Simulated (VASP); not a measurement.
The system is TbO2.

```xyz
3
Lattice="0.0000 2.6100 2.6100 2.6100 0.0000 2.6100 2.6100 2.6100 0.0000" Properties=species:S:1:pos:R:3 pbc="T T T"
Tb    0.0000    0.0000    0.0000
O     3.9150    3.9150    3.9150
O     1.3050    1.3050    1.3050
```

Base run:

```yaml
Program: VASP 6.6.1
Functional: r2SCAN
Potentials_or_basis: VASP PAW PBE potentials, release 64 (Tb, O)
Cutoff: 520 eV
k_mesh: 7 × 7 × 7
Occupations: fermi-dirac, width 0.05 eV
Spin: collinear spin, ferromagnetic start
Starting_moments: "[6.0, 0.0, 0.0] μB"
```

Its results: band gap on the k mesh 0.76 eV, indirect (least direct gap 0.83 eV); pressure 6.4 GPa; net moment 7.00 μB per cell; site moments Tb +6.26; O +0.25 μB.

**Question.** After a change of settings the same cell gave: band gap on the k mesh 0.73 eV, indirect (least direct gap 0.81 eV); pressure 4.7 GPa; net moment 7.00 μB per cell; site moments Tb +6.32; O +0.24 μB. Which change was it?
A. functional from r2SCAN to RPBE
B. functional from r2SCAN to SCAN
C. functional from r2SCAN to BLYP
D. functional from r2SCAN to TPSS

**Answer.** B.

Caveats: the magnetic or orbital state may not be the lowest; the PAW data sets were made with another functional, which shifts forces and pressure a little; spin-orbit coupling is left out, which moves the levels of the heavy elements; the mesh misses the band edges, which the band path finds closer together; without U or exact exchange the f levels are misplaced, which can shift volumes.

Runs at the PBE level aren't shown here.

Time and hardware: 9 timed runs behind this (inputs of 3 atoms) took 2.9 to 12 min of wall time each (median 4.2 min), on one MPI rank of Intel Xeon 6975P-C (Granite Rapids). For example: RPBE band structure, 2.9 min; BLYP band structure, 5 min; SCAN band structure, 11 min; r2SCAN band structure, 11 min; TPSS band structure, 12 min. Launch command: `mpirun -np 1 vasp_std > vasp.out`. Each time covers all that its run computed. The hosts were shared with other jobs, which can slow a run.
